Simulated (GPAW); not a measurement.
Runs of GPAW 26.7.0 on TiAu. The structure is hexagonal, space group P-6m2 (No. 187). Conventional cell: a = 2.986 Å, b = 2.986 Å, c = 4.554 Å, α = 90.00°, β = 90.00°, γ = 120.00°. Around Au (site symmetry -6m2) lie 6 Ti at 2.86 Å and 6 Au at 2.99 Å. Ti (site symmetry -6m2) is surrounded by 6 Au at 2.86 Å and 6 Ti at 2.99 Å. Measurements of this composition are mostly on another form, of space group No. 51.

```tsv
task	level	potentials or basis	U	smearing	smearing order	band path	band points	gap on the mesh (eV)	pressure (GPa)
band structure	LDA+U	the program's PAW data sets (release 1.2.1) made for this functional, pw	Au d U = 6 eV, Ti d U = 8 eV	methfessel-paxton 0.2 eV	1	GMKGALHA,LM,KH	100	-	(a)
single point	r2SCAN+D3(BJ)	GPAW PAW data sets (gpaw-data 1.2.1), pw	-	methfessel-paxton 0.2 eV	1	-	-	none	-5.4
single point	PBEsol	PAW data sets generated in the run's folder for this functional, pw	-	gaussian 0.1 eV	-	-	-	none	-6.6
single point	RPBE	the program's PAW data sets (release 1.2.1) made for this functional, pw	-	gaussian 0.05 eV	-	-	-	none	2.7
```

Alike in all rows: no spin polarisation; cell as given; k mesh 10 × 10 × 6; cutoff (eV) 600.

Problem. Estimate the missing entries.

Solution. (a) -1.9.

Caveats: with these Cu and Au data sets, volumes or pressures lay over 1.5 % or 2 GPa off other programs in two to four cells of ten; this smearing can pin the Fermi level at a band edge (some runs); spin-orbit coupling is left out, which moves the levels of the heavy elements (some runs); U without spin polarisation on a metal has little footing (some runs); the U is typed as a test and isn't derived for this compound (some runs); the PAW data sets were made with another functional, which shifts forces and pressure a little (some runs); pairwise dispersion overbinds metals, which lowers pressure and volume (some runs).

A k mesh can miss the band edges, and the runs leave out spin-orbit coupling on Au.

A gap of «none» marks a metal or a gap under the smearing width.

Runs at the PBE level aren't shown here.

Wall times with 2 atoms in the input: RPBE single point, 39 s; PBEsol single point, 43 s; LDA+U band structure, 2 min; r2SCAN+D3(BJ) single point, 2.2 min. They ran on one thread of Arm Neoverse V1. Each time covers all that its run computed. The hosts were shared with other jobs.
